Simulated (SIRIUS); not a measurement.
**MnSe under changes of volume**

One of the cells (24.642 Å³/atom); the others are scaled copies at fixed shape and fractional positions:

```
Se Mn
1.0
     0.00000    2.91000    2.91000
     2.91000    0.00000    2.91000
     2.91000    2.91000    0.00000
Se Mn
1 1
Direct
  0.75000 0.75000 0.75000
  0.00000 0.00000 0.00000
```

| Property | Result |
| --- | --- |
| Program | SIRIUS 7.12.0 |
| Functional | PBEsol |
| Potentials or basis | PseudoDojo 0.4.1 PBEsol standard (scalar relativistic) |
| Cutoff | 1307 eV |
| Density cutoff | 5227 eV |
| k mesh | 8 × 8 × 8 |
| Occupations | fermi-dirac, width 0.05 eV |
| Spin | collinear spin, ferromagnetic start |
| Starting moments | [0.0, 4.0] μB |

| volume (Å³/atom) | energy over the lowest point (meV/atom) | pressure (GPa) | moment (μB per cell) |
| --- | --- | --- | --- |
| 23.164 | 14.59 | 2.9 | 4.76 |
| 23.656 | 6.59 | 2.0 | 4.83 |
| 24.149 | 1.59 | 1.0 | 4.87 |
| 24.642 | 0.00 | 0.0 | 4.89 |
| 25.135 | 1.22 | -0.9 | 4.93 |
| 25.628 | ? | ? | ? |
| 26.121 | 10.29 | -2.4 | 4.98 |

Q: What does the run at 25.628 Å³/atom give?

A: Energy over the lowest point 4.56 meV/atom; pressure -1.6 GPa; moment 4.96 μB per cell.

Worked out: A Birch-Murnaghan fit of order 3 (a polynomial in V^(-2/3)) to the other rows has its minimum at 24.68 Å³/atom with B0 = V·E''(V) = 44 GPa and B' = 5.0. It gives 4.64 meV/atom at 25.628 Å³/atom, against the run's 4.56, and -dE/dV = -1.5 GPa, against -1.6. A parabola through the other rows of the moment, of slope 0.0456 μB per Å³/atom there, gives 4.96 μB, against the run's 4.96.

Energies are extrapolated to zero smearing.

Caveats: a cell with one magnetic atom can't hold antiferromagnetic order, which such compounds often take.

Cost: 7 timed runs behind this (PBEsol single point; inputs of 2 atoms) took 78 s to 2.7 min of wall time each (median 94 s), on 4 threads of Intel Xeon Platinum 8259CL (Skylake/Cascade Lake). The hosts were shared with other jobs.
